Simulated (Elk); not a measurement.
Crystal: NaI.

```
I Na
1.0
     0.00000    3.23640    3.23640
     3.23640    0.00000    3.23640
     3.23640    3.23640    0.00000
I Na
1 1
Direct
  0.50000 0.50000 0.50000
  0.00000 0.00000 0.00000
```

Base run:

```yaml
Program: Elk 11.2.3 (patched build)
Functional: PBEsol
Potentials_or_basis: APW+lo
rgkmax: 8
k_mesh: 7 × 7 × 7
Occupations: fermi-dirac, width 0.05 eV
Spin: no spin polarisation
```

Its results: band gap on the k mesh 3.51 eV, direct.

**Question.** After a change of settings the same cell gave: band gap on the k mesh 5.51 eV, direct. Which change was it?
A. functional from PBEsol to PBE
B. functional from PBEsol to LDA; tasks from [0, 21] to [0, 21, 33, 43, 53]
C. functional from PBEsol to PBE; spin from no spin polarisation to spin-orbit coupling, no magnetisation
D. functional from PBEsol to TB-mBJ

**Answer.** D.

Caveats: spin-orbit coupling is left out, which moves the levels of the heavy elements; this is a model potential without an energy functional, so only levels have meaning (some runs).

Not every run made on this cell is shown here.

Wall-clock times with 2 atoms in the input: PBE band structure, 7.3 s; PBEsol band structure, 8.7 s; LDA band structure, 14 s; TB-mBJ band structure, 47 s; PBE band structure with spin-orbit coupling, 75 s. They ran on 4 threads of various Arm Neoverse and Intel Xeon processors. This isn't a like-for-like benchmark. The hosts were shared with other jobs.
